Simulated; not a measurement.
Crystal: LiAg.

```
CELL_PARAMETERS angstrom
3.16800 0.00000 0.00000
0.00000 3.16800 0.00000
0.00000 0.00000 3.16800
ATOMIC_POSITIONS crystal
Ag 0.50000 0.50000 0.50000
Li 0.00000 0.00000 0.00000
```

* Program: an electronic-structure code
* Task: single point
* Functional: PBE
* Potentials or basis: built-in PAW
* Cutoff: 420 eV (not typed: the program's choice for these potentials)
* k mesh: 8 × 8 × 8
* Occupations: fermi-dirac, width 0.05 eV
* Spin: no spin polarisation

On this cell: pressure 0.3 GPa; largest force zero by symmetry; band gap on the k mesh none (metal or under the smearing width).

The same run follows on a disturbed copy (atoms moved at random, drawn with an rms of 0.05 Å):

```xyz
2
Lattice="3.1680 0.0000 0.0000 0.0000 3.1680 0.0000 0.0000 0.0000 3.1680" Properties=species:S:1:pos:R:3 pbc="T T T"
Ag    1.5426    1.5921    1.5563
Li    0.0593    0.0257    0.0669
```

Question: What changes?

Answer: The energy (extrapolated to zero smearing) moves by +11.6 meV/atom; pressure 0.6 GPa; largest force 0.337 eV/Å; band gap on the k mesh none (metal or under the smearing width).

Forces on the atoms (eV/Å):
```
Ag   0.243  0.043  0.229
Li  -0.243 -0.043 -0.229
```

Stress tensor (GPa, compression positive):
```
0.52 0.05 0.26
0.05 0.72 0.05
0.26 0.05 0.54
```

Time and hardware: of two timed runs behind this (PBE single point; inputs of 2 atoms), the shorter took 0.75 s of wall time and the longer 8 s, on 2 threads of Arm Neoverse V1. Launch command: `dft run input.yaml --threads 2 --pin off --max-ram 5120MiB --backend cpu --events-out ev --progress --plain --runs-dir out`. The hosts were shared, and the program was a development build.
